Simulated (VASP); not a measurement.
# SnP under changes of volume

One of the cells (22.832 Å³/atom); the others are scaled copies at fixed shape and fractional positions:

```
CELL_PARAMETERS angstrom
-1.93306 1.93306 3.05514
1.93306 -1.93306 3.05514
1.93306 1.93306 -3.05514
ATOMIC_POSITIONS crystal
Sn 0.00061 0.00061 0.00000
P 0.57139 0.57139 0.00000
```

The cell comes from a database or a generator and needn't be the stable form of this composition.

- Program: VASP 6.6.1
- Functional: PBE
- Potentials or basis: VASP PAW PBE potentials, release 64 (Sn_d, P)
- Cutoff: 520 eV
- k mesh: 10 × 10 × 10
- Occupations: fermi-dirac, width 0.05 eV
- Spin: no spin polarisation

```tsv
volume (Å³/atom)	energy over the lowest point (meV/atom)	pressure (GPa)	largest force (eV/Å)
21.042	35.53	6.8	0.302
21.489	19.19	4.8	0.239
21.937	?	?	?
22.832	0.00	0.0	0.070
23.280	1.80	-1.3	0.020
23.728	6.98	-2.4	0.027
```

Problem. What does the run at 21.937 Å³/atom give?

Solution. Energy over the lowest point 8.20 meV/atom; pressure 3.0 GPa; largest force 0.180 eV/Å.

Worked out: A Birch-Murnaghan fit of order 3 (a polynomial in V^(-2/3)) to the other rows has its minimum at 22.83 Å³/atom with B0 = V·E''(V) = 69 GPa and B' = 5.0 at fixed shape and positions, which overstates the stiffness. It gives 8.19 meV/atom at 21.937 Å³/atom, against the run's 8.20, and -dE/dV = 3.0 GPa, against 3.0.

Energies are extrapolated to zero smearing.

Run times: 6 timed runs behind this (PBE equation of state; inputs of 2 atoms) took 47 to 70 s of wall time each (median 57 s), on one MPI rank of Intel Xeon Platinum 8559C (Emerald Rapids). Launch command: `mpirun -np 1 vasp_std > vasp.out`. The hosts were shared with other jobs, which can slow a run.
